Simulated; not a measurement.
Input and command of a calculation (plane waves; scalar-relativistic PAW potentials unless the input names others):

```yaml
crystal:
  lattice:
    - [5.0802227344, 0.0, 0.0]
    - [-2.5401113672, 4.3996019449, 0.0]
    - [0.0, 0.0, 5.5583697557]
  atoms:
    - { symbol: Si, position: [0.0, 0.5, 0.3333333333] }
    - { symbol: Si, position: [0.5, 0.5, 0.6666666667] }
    - { symbol: Si, position: [0.5, 0.0, 0.0] }
    - { symbol: O, position: [0.5864681633, 0.7869026014, 0.8333333333] }
    - { symbol: O, position: [0.7922545982, 0.5845091965, 0.5] }
    - { symbol: O, position: [0.7922545982, 0.2077454018, 0.1666666667] }
    - { symbol: O, position: [0.4154908035, 0.2077454018, 0.8333333333] }
    - { symbol: O, position: [0.2077454018, 0.4154908035, 0.5] }
    - { symbol: O, position: [0.2077454018, 0.7922545982, 0.1666666667] }
basis:
  ecutwfc: 420
kpoints:
  mp_grid: { grid: [6, 6, 4] }
  KSPACING: 0.3
hamiltonian:
  xc: pbesol
scf:
  occupations: { method: gaussian, width: 0.05 }
  max_iter: 75
output:
  forces: true
  eigenvalues: true
  stress: true
```

```bash
dft run input.yaml --threads 2 --pin off --max-ram 5120MiB --backend cpu --events-out ev --progress --plain --runs-dir out
```

Question: What is wrong with this input?

Answer: The program refuses it, because of a keyword of another program (kpoints.KSPACING: not typed → 0.3). Without that key it is accepted.

Abridged log:
```
Error: YAML parse error: error: line 20 column 3: unknown field `KSPACING`, expected one of mp_grid, list, band_path, initial_grid, further_shifts
  --> <input>:20:3
   |
18 | kpoints:
19 |   mp_grid: { grid: [6, 6, 4] }
20 |   KSPACING: 0.3
   |   ^ unknown field `KSPACING`, expected one of mp_grid, list, band_path, initial_grid, further_shifts
21 | hamiltonian:
22 |   xc: pbesol
   |
```